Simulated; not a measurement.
Runs of the program on Al2O3. The structure is trigonal, space group R3m (No. 160). Conventional cell: a = 3.002 Å, b = 3.002 Å, c = 17.300 Å, α = 90.00°, β = 90.00°, γ = 120.00°. Around Al (site symmetry 3m) lie 5 O at 1.73 to 1.96 Å. Al (site symmetry 3m) has 6 O at 1.96 to 1.98 Å as nearest neighbours. O (site symmetry 3m) is surrounded by 4 Al at 1.96 Å. O (site symmetry 3m) has 4 Al at 1.92 to 1.98 Å as nearest neighbours. O (site symmetry 3m) has 3 Al at 1.73 Å as nearest neighbours. Measurements of this composition are mostly on another form, of space group No. 167.

```csv
task,level,cell,cutoff (eV),points for each segment of the path,gap on the mesh (eV),pressure (GPa),relaxed volume (Å³/atom),largest force (eV/Å)
band structure,PBEsol,as given,420,14,(c),2.5,-,0.06
band structure,r2SCAN,as given,500,14,(b),0.7,-,0.02
band structure,LDA,as given,420,14,(d),-3.9,-,0.02
relaxation of cell and atoms,LDA,relaxed,420,-,4.36,0.0,8.84,-
relaxation of cell and atoms,PBE,relaxed,420,-,4.01,0.0,9.31,-
relaxation of cell and atoms,r2SCAN,relaxed,500,-,5.06,0.0,9.03,0.01
relaxation of cell and atoms,PBEsol,relaxed,420,-,(a),0.0,9.10,-
```

Alike in all rows: potentials or basis built-in PAW; no spin polarisation; k mesh 10 × 10 × 10; smearing fermi-dirac 0.05 eV.

Q: Fill in the values left out.

A: (a) 4.07; (b) 5.09; (c) 4.17; (d) 4.22.

Caveats: the PAW data sets come from PBE, with cores solved anew for the run's functional, which leaves a small shift of forces and pressure (some runs); the plane-wave basis is chosen anew once the cell has moved, so the energies of steps on either side of that aren't comparable (some runs).

A k mesh can miss the band edges.

Wall time of the runs with 5 atoms in the input: PBEsol band structure, 9.9 s; LDA band structure, 13 s; r2SCAN band structure, 20 s; LDA cell relaxation, 36 s; PBEsol cell relaxation, 36 s; PBE cell relaxation, 42 s; r2SCAN cell relaxation, 51 s. They ran on one thread of Intel Xeon at 2.3 GHz. The times give a sense of scale, and aren't a controlled comparison. The hosts were shared with other jobs. The program was a development build.
